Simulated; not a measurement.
EuNiGe₃: a workflow

**What was measured.** From “Transition between distinct hybrid skyrmion textures through their hexagonal-to-square crystal transformation in a polar magnet”, 2023, pmc:10698042, for a bulk crystal of EuNiGe3 at 300 K: lattice constant a 4.341 ± 0.001 Å; lattice constant c 9.896 ± 0.004 Å.

From “Evidence of The Anomalous Fluctuating Magnetic State by Pressure Driven 4f Valence Change in EuNiGe3”, 2023, arxiv:2301.12414, for a powder of EuNiGe3: bulk modulus 79 ± 0.8 GPa.

Computed with an electronic-structure code (plane waves, PAW, 420 eV cutoff): PBE+U (U_eff = 6 eV on Eu 4f), scalar-relativistic, collinear spin, Γ-centred 8×8×8 mesh, 0.05 eV Gaussian smearing. The datasets are the program's generated set soft_2.

The chain of runs began from a structure of the Materials Project database, expanded in volume; all values here are this work's own. Such entries can be computed or ordered models and not known phases.

The start:

```cif
data_structure
_symmetry_space_group_name_H-M 'P 1'
_symmetry_Int_Tables_number 1
_cell_length_a 5.7840
_cell_length_b 5.7840
_cell_length_c 5.7840
_cell_angle_alpha 136.021
_cell_angle_beta 136.021
_cell_angle_gamma 63.949
_cell_volume 92.06
loop_
_atom_site_label
_atom_site_type_symbol
_atom_site_fract_x
_atom_site_fract_y
_atom_site_fract_z
_atom_site_occupancy
Eu1 Eu 0.00163 0.00163 0.00000 1
Ge1 Ge 0.24737 0.74737 0.50000 1
Ge2 Ge 0.74737 0.24737 0.50000 1
Ge3 Ge 0.58318 0.58318 0.00000 1
Ni1 Ni 0.34594 0.34594 0.00000 1
```

Moments typed, the run going on from the state of an earlier one (μB, in the order of the atoms): 7.0, 0.0, 0.0, 0.0, 0.8.

The first steps of the search for zero pressure:

```tsv
run	level	k-mesh	kind	V (Å³/atom)	P (GPa)	gap on the mesh (eV)	largest moment (μB)
1	PBE+U	6×6×6	fixed cell	18.41	3.4	metal	6.88
2	PBE+U	6×6×6	shape and atoms relaxed, volume fixed	18.41	3.4	metal	6.88
```

(1) At which volume does PBE+U reach zero pressure?

Answer:

(1) 19.16 Å³/atom, about 4.0 % over the start.

The steps that followed:

```tsv
run	level	k-mesh	kind	V (Å³/atom)	P (GPa)	E − E(final) (meV/atom)	gap on the mesh (eV)	largest moment (μB)
3	PBE+U	6×6×6	shape and atoms relaxed, volume fixed	18.82	1.4	–	metal	6.89
4	PBE+U	6×6×6	shape and atoms relaxed, volume fixed	19.14	0.0	–	metal	6.90
5	PBE+U	8×8×8	shape and atoms relaxed, volume fixed	19.14	0.0	0.0	metal	6.90
6	PBE+U	8×8×8	shape and atoms relaxed, volume fixed	19.22	-0.3	0.1	metal	6.90
7	PBE+U	8×8×8	shape and atoms relaxed, volume fixed	19.16	0.0	0.0	metal	6.90
```

The final structure (symmetry read at 0.01 Å). It takes space group I4mm (No. 107, tetragonal). The conventional cell has a = 4.382 Å, b = 4.382 Å, c = 9.974 Å, α = 90.00°, β = 90.00°, γ = 90.00°. Around Eu (site symmetry 4mm) lie 12 Ge at 3.21 to 3.34 Å and 5 Ni at 3.45 to 3.46 Å. Around Ge (site symmetry 2mm) lie 2 Ni at 2.40 Å and 2 Ge at 2.74 Å. Around Ge (site symmetry 4mm) lie 1 Ni at 2.36 Å. Ni (site symmetry 4mm) has 5 Ge at 2.36 to 2.40 Å as nearest neighbours. (Shells end 15 % past the nearest neighbour.)

Of 4 converged starts of the open shells, 4 reached the lowest state found. Among 4 magnetic starts the lowest energy, to 0.5 meV/atom, came from: ferromagnetic; ferrimagnetic in the cell, signs +-; small parallel starting moments. The next state (no spin polarisation) lies 1874.8 meV/atom higher. At the final geometry the gap, band path included, is zero (metallic) and the site spin moments are Eu 6.90 μB. The equation of state gives B0 = 78 GPa and B0′ = 4.9. The runs in the table took roughly 27 core-minutes.

**Against experiment.** Against the measured lattice constant a of EuNiGe3, 4.341 Å (300 K; “Transition between distinct hybrid skyrmion textures through their hexagonal-to-square crystal transformation in a polar magnet”, 2023, pmc:10698042), the calculated 4.382 Å is off by +1.0 %. 2 values of this kind are on record (4.338 to 4.341 Å); this one was drawn at random, those with a stated uncertainty first. Measured lattice constant c of EuNiGe3: 9.896 Å (300 K; “Transition between distinct hybrid skyrmion textures through their hexagonal-to-square crystal transformation in a polar magnet”, 2023, pmc:10698042). This calculation gives 9.974 Å (+0.8 %). 2 values of this kind are on record (9.895 to 9.896 Å); this one was drawn at random, those with a stated uncertainty first. The calculation is for a static lattice, without zero-point motion or thermal expansion. A measured bulk modulus of EuNiGe3 is 79 GPa (powder; “Evidence of The Anomalous Fluctuating Magnetic State by Pressure Driven 4f Valence Change in EuNiGe3”, 2023, arxiv:2301.12414); the calculated 78 GPa misses it by -1.8 %.

No spin–orbit coupling, a notable omission for heavy elements. The run wasn't fully tested for a lower electronic state. Site moments are of spin, integrated over atomic spheres.
